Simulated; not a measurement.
Wanted: the native input for a run.

```yaml
Task: band structure
Functional: PBEsol
Potentials_or_basis: all-electron LAPW, scalar-relativistic
Cutoff: 237 eV (chosen from the basis error)
Basis_error_allowed: 0.001 eV/atom
k_mesh: 7 × 10 × 10
Occupations: fermi-dirac, width 0.05 eV
Spin: no spin polarisation
```

Crystal: TiSi.

```
Ti Si
1.0
     3.79895    0.00000    0.00000
     0.00000    1.80670    2.13948
     0.00000   -1.80670    2.13948
Ti Si
1 1
Cartesian
  0.0000 0.0000 0.1919
  1.8995 0.0000 2.3819
```

The cell comes from a database or a generator and needn't be the stable form of this composition.

One way to write it, as run:

input.yaml

```yaml
crystal:
  lattice:
    - [3.798949, 0.0, 0.0]
    - [0.0, 1.806697, 2.139481]
    - [0.0, -1.806697, 2.139481]
  atoms:
    - { symbol: Ti, position: [0.0, 0.044836, 0.044836] }
    - { symbol: Si, position: [0.5, 0.556664, 0.556664] }
kpoints:
  mp_grid: { grid: [7, 10, 10] }
  band_path:
    path:
      - [0.0, 0.0, 0.0]
      - [0.0, 0.428276372, -0.428276372]
      - [0.0, 0.0, -0.5]
      - [-0.5, 0.0, -0.5]
      - [-0.5, 0.428276372, -0.428276372]
      - [-0.5, 0.0, 0.0]
      - [0.0, 0.0, 0.0]
      - [0.0, -0.5, -0.5]
    npoints: 12
scf:
  occupations: { method: fermi_dirac, width: 0.05 }
hamiltonian:
  xc: pbesol
  pseudopotentials: { kind: all_electron, lapw: { basis_error: 0.001 } }
output:
  forces: true
  stress: true
  eigenvalues: true
```

Potentials or basis: all-electron LAPW, scalar-relativistic.

Command:

```bash
$ dft run input.yaml --threads 1 --pin off --max-ram 3072MiB --backend cpu --events-out ev --progress --plain --runs-dir out
```

It gave:

```
Pressure                : -4.5 GPa
Largest force           : 0.042 eV/Å
Band gap along the path : none (metal or under the smearing width)
```

Wall time 48 s on 1 thread of Arm Neoverse N1 (shared host), peak memory 0.34 GiB.
